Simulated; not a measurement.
Runs of the program on ZrO2. It takes space group Fm-3m (No. 225, cubic). The conventional cell has a = 5.090 Å, b = 5.090 Å, c = 5.090 Å, α = 90.00°, β = 90.00°, γ = 90.00°. Zr (site symmetry m-3m) has 8 O at 2.20 Å as nearest neighbours. O (site symmetry -43m) is surrounded by 4 Zr at 2.20 Å. Measurements of this composition are mostly on another form, of space group No. 14.

```tsv
task	level	potentials or basis	spin	cell	k mesh	cutoff (eV)	smearing	driver	eos	other keys	mesh quality	gap on the mesh (eV)	pressure (GPa)	moment (μB)
single point	PBEsol+D3(BJ)+ATM	PseudoDojo standard	off	cell strained at random at fixed volume	7 × 7 × 7	1143	fermi-dirac 0.05 eV	calculator	-	-	not flagged	3.25	-7.0	-
electron localisation function	r2SCAN+rVV10	built-in PAW	off	as given	9 × 9 × 9	500	fixed	-	-	-	not flagged	3.92	-1.7	-
ladder of functionals	BLYP+D3(BJ)	PseudoDojo standard	non-collinear, ferromagnetic start	as given	9 × 9 × 9	1143	fermi-dirac 0.1 eV	chain	-	-	not flagged	3.45	(a)	0.00
density of states	PBEsol	built-in PAW	collinear, random start	as given	5 × 5 × 5	420	gaussian 0.02 eV	chain	-	hamiltonian.xc = pbesol	coarse	(b)	-3.8	0.00
electron localisation function	r2SCAN+rVV10	built-in PAW	off	as given	9 × 9 × 9	500	fixed	chain	-	-	not flagged	3.92	-1.7	-
atomic charges	LDA+D4	PseudoDojo stringent	SOC, no magnetisation	as given	9 × 9 × 9	1252	fermi-dirac 0.025 eV	chain	-	-	not flagged	3.26	-11.6	-
```

Task: Estimate the missing entries.

Result: (a) 2.0; (b) 3.48.

Caveats: some runs use coarse meshes; odd divisions of the mesh miss points on the zone boundary, where band edges often lie, so the gap on the mesh can be too wide; the starting moments weren't kept (some runs); the PAW data sets come from PBE, with cores solved anew for the run's functional, which leaves a small shift of forces and pressure (some runs); the potentials were made for another functional, which shifts forces and pressure (some runs); the magnetic or orbital state may not be the lowest (some runs); the PAW data sets were made with another functional, which shifts forces and pressure a little (some runs); the dispersion damping was fitted for another functional or another form of the correction (some runs).

A k mesh can miss the band edges, and rows without SOC leave out spin-orbit coupling on Zr.

Time and hardware: 6 timed runs behind this (inputs of 3 atoms) needed 1.5 to 23 s of wall time each (median 5.7 s), on 2 threads of Arm Neoverse V2. The hosts were shared, so the times are rough. The program was a development build.
